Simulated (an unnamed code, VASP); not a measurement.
## Two plane-wave programs on MgSe

```
CELL_PARAMETERS angstrom
4.22147 0.00000 0.00000
-2.11073 3.65590 0.00000
0.00000 0.00000 6.81672
ATOMIC_POSITIONS crystal
Mg 0.66667 0.33333 0.49831
Mg 0.33333 0.66667 0.99831
Se 0.66667 0.33333 0.87669
Se 0.33333 0.66667 0.37669
```

The cell comes from a database or a generator and needn't be the stable form of this composition.

Alike in both runs: task relaxation of cell and atoms; functional PBEsol; k mesh 6 × 6 × 4; occupations gaussian, width 0.02 eV; no spin polarisation.

|  | VASP | unnamed code |
| --- | --- | --- |
| version | VASP 6.6.1 | unnamed code |
| potentials or method | VASP PAW PBE potentials, release 64 (Mg, Se) | scalar-relativistic, plane waves, PAW |
| plane-wave cutoff (eV) | 600 | 520 |
| valence electrons in the cell | 16 | 52 |

|  | VASP | unnamed code | unnamed code less VASP |
| --- | --- | --- | --- |
| gap on the k mesh at the Fermi level, each at its own relaxed structure (eV) | 2.51 | 2.52 | +0.005 |
| relaxed volume (Å³/atom) | 26.15 | 26.15 | 0.000 |
| relaxed cell length with the largest relative difference (Å) | 6.775 | 6.783 | +0.0083 |

The two sets of potentials don't hold the same shells in valence.

Caveats: the PAW data sets were made with another functional, which shifts forces and pressure a little (VASP). Expect the measured gap to be larger: semilocal functionals such as PBEsol lack the derivative discontinuity.

Cost of the runs:

|  | VASP | unnamed code |
| --- | --- | --- |
| wall time | not given | 33 s |
| run on | 1 core | 1 thread |
| processor | Intel Xeon Platinum 8259CL (Skylake/Cascade Lake) | Arm Neoverse V1 |
| launch command | `mpirun -np 1 vasp_std > vasp.out` | `dft run input.yaml --threads 1 --pin off --max-ram 2048MiB --backend cpu --events-out ev --progress --plain --runs-dir out` |

Each run was timed once on a shared host, so it is rough. The unnamed code's time covers its whole relaxation, of 4 steps. The unnamed code was a development build.
